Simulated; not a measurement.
## AlAs (P6_3mc), clamped-ion strain scan

Theory: DFT PBEsol, scalar-relativistic, plane waves, PAW. Settings: plane waves to 420 eV, k-mesh 12×12×4 (Γ-centred), Gaussian smearing 0.05 eV. No spin polarisation. Energies are free energies at this smearing, counted from the undisturbed cell; pressure is positive in compression.

Zero of the scan (as given, not relaxed at this level; it stands at 0.1 GPa; this wurtzite form isn't the usual structure):

```yaml
crystal:
  lattice:
    - [4.00239, 0.00000, 0.00000]
    - [-2.00120, 3.46617, 0.00000]
    - [0.00000, 0.00000, 6.57780]
  atoms:
    - { symbol: Al, position: [0.33333, 0.66667, 0.00068] }
    - { symbol: Al, position: [0.66667, 0.33333, 0.50068] }
    - { symbol: As, position: [0.33333, 0.66667, 0.37532] }
    - { symbol: As, position: [0.66667, 0.33333, 0.87532] }
```

The cell is strained by ε times the Voigt pattern (0, 0, 0, 0, 1, 0) (xx, yy, zz, yz, xz, xy; engineering shear) with fractional coordinates fixed.

```csv
ε,ΔE (meV/atom)
-0.0200,1.2
-0.0100,0.3
0.0000,0.0
0.0025,0.0
0.0050,0.1
0.0075,0.2
0.0125,0.5
0.0150,0.7
0.0175,0.9
```

Q: Predict the pressure (GPa) at each point.

A:
| ε | pressure (GPa) |
| --- | --- |
| -0.0200 | 0.1 |
| -0.0100 | 0.1 |
| 0.0000 | 0.1 |
| 0.0025 | 0.1 |
| 0.0050 | 0.1 |
| 0.0075 | 0.1 |
| 0.0125 | 0.1 |
| 0.0150 | 0.1 |
| 0.0175 | 0.1 |

Cost: 9 runs of about 2.9 core-minutes in all, on Intel Xeon Platinum 8375C (Ice Lake) (shared hosts).